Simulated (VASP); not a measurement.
# SiRu (Pm-3m) in VASP: settings compared, part 2 of 2

VASP 6.6.1.

**3. Single point, PBE+D4, spin-orbit coupling, no magnetisation (atoms moved at random, drawn with an rms of 0.02 Å)**

INCAR reads:

```
ALGO = Normal
EDIFF = 1E-6
ENCUT = 500
GGA = PE
GGA_COMPAT = F
ISIF = 2
ISMEAR = 0
IVDW = 13
LASPH = T
LCHARG = T
LMAXMIX = 4
LORBIT = 11
LREAL = F
LSORBIT = T
LVHAR = T
LWAVE = F
MAGMOM = 0 0 0 0 0 0
NELM = 60
PREC = Accurate
SIGMA = 0.05
```

KPOINTS reads:

```
k-points
0
Gamma
  7 7 7
```

POSCAR reads:

```
SiRu
1.0
    2.9161240700      0.0000000000      0.0000000000
    0.0000000000      2.9161240700      0.0000000000
    0.0000000000      0.0000000000      2.9161240700
Ru Si
1 1
Cartesian
   -0.0098827445      0.0086521401      0.0070336913
    1.4574613134      1.4537957455      1.4514774268
```

Potentials or basis: VASP PAW PBE potentials, release 64 (Ru, Si).

Command:

```
$ cat potpaw_PBE.64/Ru/POTCAR potpaw_PBE.64/Si/POTCAR > POTCAR
$ mpirun -np 1 vasp_ncl > vasp.out
```

OUTCAR:

```text
EDIFF = 1E-6
   ENCUT = 500
   GGA = PE
   ISIF = 2
   ISMEAR = 0
   IVDW = 13
   LASPH = T
   LORBIT = 11
   LREAL = F
   LSORBIT = T
   NELM = 60
   PREC = Accurate

 ion  position               nearest neighbor table
   1  0.997  0.003  0.002-   2 2.50   2 2.52   2 2.52   2 2.52   2 2.53   2 2.53   2 2.54   2 2.55

   2  0.500  0.499  0.498-   1 2.50   1 2.52   1 2.52   1 2.52   1 2.53   1 2.53   1 2.54   1 2.55

  LATTYP: Found a simple cubic cell.
 ALAT       =     2.9161240700

  Lattice vectors:

 A1 = (   2.9161240700,   0.0000000000,   0.0000000000)
 A2 = (   0.0000000000,   2.9161240700,   0.0000000000)
 A3 = (   0.0000000000,   0.0000000000,   2.9161240700)

Analysis of symmetry for initial positions (statically):
=====================================================================
 Subroutine PRICEL returns:
 Original cell was already a primitive cell.

 Routine SETGRP: Setting up the symmetry group for a
 simple cubic supercell.

 Subroutine GETGRP returns: Found  1 space group operations
 (whereof  1 operations were pure point group operations)
 out of a pool of 48 trial point group operations.

The static configuration has the point symmetry C_1 .

Analysis of symmetry for dynamics (positions and initial velocities):
=====================================================================
 Subroutine PRICEL returns:
 Original cell was already a primitive cell.

 Routine SETGRP: Setting up the symmetry group for a
 simple cubic supercell.

 Subroutine GETGRP returns: Found  1 space group operations
 (whereof  1 operations were pure point group operations)
 out of a pool of 48 trial point group operations.

The dynamic configuration has the point symmetry C_1 .

Analysis of structural, dynamic, and magnetic symmetry:
=====================================================================
 Subroutine PRICEL returns:
 Original cell was already a primitive cell.

 Routine SETGRP: Setting up the symmetry group for a
 simple cubic supercell.

 Subroutine GETGRP returns: Found  1 space group operations
 (whereof  1 operations were pure point group operations)
 out of a pool of 48 trial point group operations.

The overall configuration has the point symmetry C_1 .

 Subroutine INISYM returns: Found  1 space group operations
 (whereof  1 operations are pure point group operations),
 and found     1 'primitive' translations

----------------------------------------------------------------------------------------

                                     Primitive cell

  volume of cell :      24.7981

  direct lattice vectors                    reciprocal lattice vectors
     2.916124070  0.000000000  0.000000000     0.342920938  0.000000000  0.000000000
     0.000000000  2.916124070  0.000000000     0.000000000  0.342920938  0.000000000
     0.000000000  0.000000000  2.916124070     0.000000000  0.000000000  0.342920938

  length of vectors
     2.916124070  2.916124070  2.916124070     0.342920938  0.342920938  0.342920938

[... 157 lines left out ...]
  free energy    TOTEN  =       -15.88967442 eV

  energy without entropy =      -15.88711234  energy(sigma->0) =      -15.88839338

 E-fermi :  13.1769     XC(G=0): -13.0800

 val. band max:       13.1646318700   @ k =   0.4286  -0.4286   0.4286
 cond. band min:      13.1768981910   @ k =  -0.2857   0.4286  -0.4286
 fundamental gap:      0.0122663210
 Fermi energy:        13.1768587650

 k-point     1 :       0.0000    0.0000    0.0000
  band No.  band energies     occupation
      1       0.0971      1.00000
      2       0.0971      1.00000
      3       8.1437      1.00000
      4       8.1437      1.00000
      5       8.1438      1.00000
      6       8.1438      1.00000
[... 909 lines left out ...]
     19      20.8302      0.00000
     20      20.8340      0.00000

 [... further k-points ...]

------------------------ aborting loop because EDIFF is reached ----------------------------------------

  DFT-D4 for vdW energy calculation

  Edisp (eV):   -1.09591

  FORCE on cell =-STRESS in cart. coord.  units (eV):
  Direction    XX          YY          ZZ          XY          YZ          ZX
  --------------------------------------------------------------------------------------
  -------------------------------------------------------------------------------------
  Total       0.03942     0.03978     0.03986    -0.00147     0.00202    -0.00153
  in kB       2.54704     2.57042     2.57557    -0.09474     0.13050    -0.09893
  external pressure =        2.56 kB  Pullay stress =        0.00 kB

 VOLUME and BASIS-vectors are now :
 -----------------------------------------------------------------------------
  energy-cutoff  :      500.00
  volume of cell :       24.80
      direct lattice vectors                 reciprocal lattice vectors
     2.916124070  0.000000000  0.000000000     0.342920938  0.000000000  0.000000000
     0.000000000  2.916124070  0.000000000     0.000000000  0.342920938  0.000000000
     0.000000000  0.000000000  2.916124070     0.000000000  0.000000000  0.342920938

 POSITION                                       TOTAL-FORCE (eV/Angst)
 -----------------------------------------------------------------------------------
      2.90624      0.00865      0.00703         0.040088     -0.055883     -0.058933
      1.45746      1.45380      1.45148        -0.040088      0.055883      0.058933
 -----------------------------------------------------------------------------------
    total drift:                                0.000021     -0.000035     -0.000039

  FREE ENERGIE OF THE ION-ELECTRON SYSTEM (eV)
  ---------------------------------------------------
  free  energy   TOTEN  =       -16.9855820084 eV

  energy  without entropy=      -16.9830199323  energy(sigma->0) =      -16.98430097

 Spin-Orbit-Coupling matrix elements

 Ion:    1  E_soc:     -0.0582562
 l=   1
     0.0000000    -0.0035346    -0.0035324
    -0.0035346     0.0000000    -0.0035329
    -0.0035324    -0.0035329     0.0000000
 l=   2
     0.0000000    -0.0011513     0.0000000    -0.0011519    -0.0050236
    -0.0011513     0.0000000    -0.0037696    -0.0011512    -0.0012565
     0.0000000    -0.0037696     0.0000000    -0.0037681     0.0000000
    -0.0011519    -0.0011512    -0.0037681     0.0000000    -0.0012560
    -0.0050236    -0.0012565     0.0000000    -0.0012560     0.0000000
 l=   3
     0.0000000     0.0000000     0.0000000     0.0000000     0.0000000     0.0000000     0.0000000
     0.0000000     0.0000000     0.0000000     0.0000000     0.0000000     0.0000000     0.0000000
     0.0000000     0.0000000     0.0000000     0.0000000     0.0000000     0.0000000     0.0000000
     0.0000000     0.0000000     0.0000000     0.0000000     0.0000000     0.0000000     0.0000000
     0.0000000     0.0000000     0.0000000     0.0000000     0.0000000     0.0000000     0.0000000
     0.0000000     0.0000000     0.0000000     0.0000000     0.0000000     0.0000000     0.0000000
     0.0000000     0.0000000     0.0000000     0.0000000     0.0000000     0.0000000     0.0000000

 Ion:    2  E_soc:     -0.0006655
 l=   1
     0.0000000    -0.0001109    -0.0001109
    -0.0001109     0.0000000    -0.0001109
    -0.0001109    -0.0001109     0.0000000
 l=   2
     0.0000000     0.0000000     0.0000000     0.0000000     0.0000000
     0.0000000     0.0000000     0.0000000     0.0000000     0.0000000
     0.0000000     0.0000000     0.0000000     0.0000000     0.0000000
     0.0000000     0.0000000     0.0000000     0.0000000     0.0000000
     0.0000000     0.0000000     0.0000000     0.0000000     0.0000000
 l=   3
     0.0000000     0.0000000     0.0000000     0.0000000     0.0000000     0.0000000     0.0000000
     0.0000000     0.0000000     0.0000000     0.0000000     0.0000000     0.0000000     0.0000000
     0.0000000     0.0000000     0.0000000     0.0000000     0.0000000     0.0000000     0.0000000
     0.0000000     0.0000000     0.0000000     0.0000000     0.0000000     0.0000000     0.0000000
     0.0000000     0.0000000     0.0000000     0.0000000     0.0000000     0.0000000     0.0000000
     0.0000000     0.0000000     0.0000000     0.0000000     0.0000000     0.0000000     0.0000000
     0.0000000     0.0000000     0.0000000     0.0000000     0.0000000     0.0000000     0.0000000

 total charge

# of ion       s       p       d       tot
------------------------------------------
    1        0.545   0.827   6.998   8.371
    2        0.742   0.843   0.000   1.585
--------------------------------------------------
tot          1.287   1.670   6.998   9.956

 magnetization (x)

# of ion       s       p       d       tot
------------------------------------------
    1       -0.000  -0.000   0.000   0.000
    2       -0.000  -0.000   0.000  -0.000
--------------------------------------------------
tot         -0.000  -0.000   0.000   0.000

 magnetization (y)

# of ion       s       p       d       tot
------------------------------------------
    1        0.000   0.000   0.000   0.000
    2       -0.000  -0.000   0.000  -0.000
--------------------------------------------------
tot         -0.000   0.000   0.000   0.000

 magnetization (z)

# of ion       s       p       d       tot
------------------------------------------
    1       -0.000  -0.000  -0.000  -0.000
    2       -0.000  -0.000   0.000  -0.000
--------------------------------------------------
tot         -0.000  -0.000  -0.000  -0.000
```

OSZICAR:

```text
N       E                     dE             d eps       ncg     rms          rms(c)
DAV:   1     0.509596422676E+02    0.50960E+02   -0.52871E+03 14312   0.105E+03
DAV:   2    -0.142097072321E+02   -0.65169E+02   -0.61885E+02 14736   0.225E+02
DAV:   3    -0.165835080552E+02   -0.23738E+01   -0.23351E+01 17112   0.424E+01
DAV:   4    -0.166103140588E+02   -0.26806E-01   -0.26763E-01 15160   0.469E+00
DAV:   5    -0.166107242912E+02   -0.41023E-03   -0.41021E-03 16072   0.589E-01    0.168E+01
DAV:   6    -0.160366196846E+02    0.57410E+00   -0.30531E+00 14096   0.184E+01    0.452E+00
DAV:   7    -0.159355330598E+02    0.10109E+00   -0.79021E-01 13968   0.759E+00    0.453E+00
DAV:   8    -0.158901410143E+02    0.45392E-01   -0.95313E-02 15196   0.344E+00    0.519E-01
DAV:   9    -0.158898585943E+02    0.28242E-03   -0.15350E-03 15056   0.393E-01    0.280E-01
DAV:  10    -0.158897004036E+02    0.15819E-03   -0.20378E-04 15092   0.148E-01    0.167E-01
DAV:  11    -0.158896796263E+02    0.20777E-04   -0.56882E-05 14784   0.734E-02    0.117E-02
DAV:  12    -0.158896746051E+02    0.50212E-05   -0.72595E-06 14764   0.259E-02    0.428E-03
DAV:  13    -0.158896744171E+02    0.18799E-06   -0.17334E-07  7804   0.444E-03
   1 F= -.16985582E+02 E0= -.16984301E+02  d E =-.256208E-02  mag=    -0.0000    -0.0000    -0.0000
```

Hardware: 1 thread of Intel Xeon Platinum 8559C (Emerald Rapids), shared host.

What came out:

```
Free energy                                           : -16.9856 eV
Pressure                                              : 0.3 GPa
Largest force                                         : 0.091 eV/Å
Valence electrons inside the program's atomic spheres : Ru 8.37; Si 1.58
Dispersion energy per atom                            : -0.548 eV
```

Forces on the atoms (eV/Å):
```
Ru   0.040 -0.056 -0.059
Si  -0.040  0.056  0.059
```

**4. Electron localisation function, PBEsol+D4+U**

INCAR reads:

```
ALGO     = Fast           # electronic algorithm
EDIFF    = 1E-6           # SCF threshold, eV
ENCUT    = 520            # plane-wave cutoff, eV
GGA      = PS             # functional
ISIF     = 2              # what is computed and relaxed
ISMEAR   = -1             # smearing method
IVDW     = 13             # dispersion correction
LASPH    = True           # aspherical terms in the spheres
LCHARG   = True           # write CHGCAR
LDAU     = True           # DFT+U
LDAUJ    = 0 0          
LDAUL    = 2 -1           # shell
LDAUPRINT= 1            
LDAUTYPE = 2            
LDAUU    = 1 0            # U, eV
LELF     = True           # ELF
LMAXMIX  = 4              # l up to which the mixer works
LREAL    = False          # projectors in reciprocal space
LWAVE    = False          # write WAVECAR
NELM     = 80             # most SCF steps
PREC     = Accurate       # precision mode
SIGMA    = 0.02           # smearing width, eV
```

KPOINTS reads:

```
k-points
0
Gamma
  9 9 9
```

POSCAR reads:

```
SiRu
1.0
    2.9161240700      0.0000000000      0.0000000000
    0.0000000000      2.9161240700      0.0000000000
    0.0000000000      0.0000000000      2.9161240700
Ru Si
1 1
Cartesian
    0.0000000000      0.0000000000      0.0000000000
    1.4580620350      1.4580620350      1.4580620350
```

Potentials or basis: VASP PAW PBE potentials, release 64 (Ru_pv, Si).

Command:

```
$ cat potpaw_PBE.64/Ru_pv/POTCAR potpaw_PBE.64/Si/POTCAR > POTCAR
$ mpirun -np 1 vasp_std > vasp.out
```

It used 1 thread of Intel(R) Xeon(R) Platinum 8559C (Emerald Rapids).

Results (log left out):

```
Free energy                : -16.8420 eV
Pressure                   : -6.1 GPa
Band gap on the k mesh     : none (metal or under the smearing width)
Dispersion energy per atom : -0.318 eV
```

Levels at points of the mesh, in eV from the Fermi level:
```csv
k point,band 5,band 6,band 7,band 8,band 9,band 10,band 11,band 12,band 13
"(0.00, 0.00, 0.00)",-5.21,-5.21,-1.06,-1.06,-1.06,2.61,2.61,2.61,9.40
```

Eigenvalues of the final occupation matrices:
| site | spin | trace | eigenvalues |
| --- | --- | --- | --- |
| site 1 d | 1 | 3.16 | 0.54 0.54 0.70 0.70 0.70 |
| site 1 d | 2 | 3.16 | 0.54 0.54 0.70 0.70 0.70 |

Caveat: the PAW data sets were made with another functional, which shifts forces and pressure a little; U without spin polarisation on a metal has little footing; pairwise dispersion overbinds metals, which lowers pressure and volume; the U is typed as a test and isn't derived for this compound.

**5. Overview**

```tsv
task	level	potentials or basis	spin	U	cell	k mesh	cutoff (eV)	smearing	further INCAR settings	gap on the mesh (eV)	pressure (GPa)
single point	LDA	VASP PAW LDA potentials, release 64 (Ru_pv, Si)	off	-	as given	9 × 9 × 9	520	gaussian 0.05 eV	ALGO = Normal; EDIFF = 1.00e-06	none	-5.5
single point	PBE+D4	VASP PAW PBE potentials, release 64 (Ru, Si)	SOC, no magnetisation	-	atoms moved at random, drawn with an rms of 0.02 Å	7 × 7 × 7	500	gaussian 0.05 eV	ALGO = Normal; EDIFF = 1e-06	-	0.3
electron localisation function	PBEsol+D4+U	VASP PAW PBE potentials, release 64 (Ru_pv, Si)	off	Ru d U = 1 eV	as given	9 × 9 × 9	520	fermi-dirac 0.02 eV	ALGO = Fast; EDIFF = 1e-06	none	-6.1
```

Caveats: the PAW data sets were made with another functional, which shifts forces and pressure a little (some runs); U without spin polarisation on a metal has little footing (some runs); pairwise dispersion overbinds metals, which lowers pressure and volume (some runs); the U is typed as a test and isn't derived for this compound (some runs).

Total energies depend on the potentials used, so only differences within one code and one set of settings carry meaning.
